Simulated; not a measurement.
Crystal: P.

```xyz
4
Lattice="1.6477 -5.4650 0.0000 1.6477 5.4650 0.0000 0.0000 0.0000 4.5436" Properties=species:S:1:pos:R:3 pbc="T T T"
P     1.6477   -4.4173    2.6754
P     1.6477    4.4173    1.8683
P     1.6477   -1.0477    0.4035
P     1.6477    1.0477    4.1401
```

| Quantity | Value |
| --- | --- |
| Program | unnamed code |
| Task | relaxation of cell and atoms |
| Functional | revPBE |
| Potentials or basis | built-in PAW |
| Cutoff | 420 eV (not typed: the program's choice for these potentials) |
| k mesh | 8 × 8 × 6 |
| Occupations | fermi-dirac, width 0.05 eV |
| Spin | no spin polarisation |

At the start: volume 20.46 Å³/atom.

Q: How do energy, volume and symmetry change on relaxing?

A: It ends after 22 steps and the volume is 30.23 Å³/atom (+47.8 %); space group Cmce (No. 64, to 0.05 Å).

The path:
| step | energy change (eV) | largest force (eV/Å) | volume (Å³) |
| --- | --- | --- | --- |
| 1 | 0.0000 | 0.3553 | 81.83 |
| 2 | -0.0562 | 0.1738 | 87.99 |
| 3 | -0.0757 | 0.1374 | 92.98 |
| 4 | -0.0821 | 0.0433 | 96.77 |
| 5 | -0.0836 | 0.0185 | 97.06 |
| 6 | -0.0837 | 0.0040 | 97.34 |
| 7 | -0.0838 | 0.0003 | 97.31 |
| 8 | -0.0978 | 0.0035 | 97.31 |
| 9 | -0.1070 | 0.0682 | 101.84 |
| 10 | -0.1116 | 0.0794 | 106.18 |
| 11 | -0.1122 | 0.0460 | 107.90 |
| 12 | -0.1129 | 0.0061 | 107.91 |
| 13 | -0.1180 | 0.0071 | 107.91 |
| 14 | -0.1205 | 0.0018 | 110.71 |
| 15 | -0.1218 | 0.0344 | 114.97 |
| 16 | -0.1219 | 0.0016 | 115.73 |
| 17 | -0.1219 | 0.0006 | 115.89 |
| 18 | -0.1240 | 0.0004 | 115.89 |
| 19 | -0.1246 | 0.0106 | 118.30 |
| 20 | -0.1246 | 0.0112 | 121.02 |
| 21 | -0.1246 | 0.0036 | 120.92 |
| 22 | -0.1254 | 0.0039 | 120.92 |

Final structure:
```cif
data_structure
_symmetry_space_group_name_H-M 'P 1'
_symmetry_Int_Tables_number 1
_cell_length_a 7.8894
_cell_length_b 7.8894
_cell_length_c 4.7268
_cell_angle_alpha 90.000
_cell_angle_beta 90.000
_cell_angle_gamma 155.733
_cell_volume 120.92
loop_
_atom_site_label
_atom_site_type_symbol
_atom_site_fract_x
_atom_site_fract_y
_atom_site_fract_z
_atom_site_occupancy
P1 P 0.93191 0.06809 0.59196 1
P2 P 0.06809 0.93191 0.40804 1
P3 P 0.56809 0.43191 0.09196 1
P4 P 0.43191 0.56809 0.90804 1
```

Caveat: the volume moved by over 15 %; the plane-wave basis is chosen anew once the cell has moved, so the energies of steps on either side of that aren't comparable; the PAW data sets come from PBE, with cores solved anew for the run's functional, which leaves a small shift of forces and pressure.

Cost: the revPBE cell relaxation behind this (4 atoms in its input) took 2.3 min (wall time) on 2 threads of Intel Xeon at 2.5 GHz (Skylake/Cascade Lake), with a peak memory of 0.51 GiB. The command was `dft run input.yaml --threads 2 --pin off --max-ram 5632MiB --backend cpu --events-out ev --progress --plain --runs-dir out`. The host was shared with other jobs. The program was a development build.
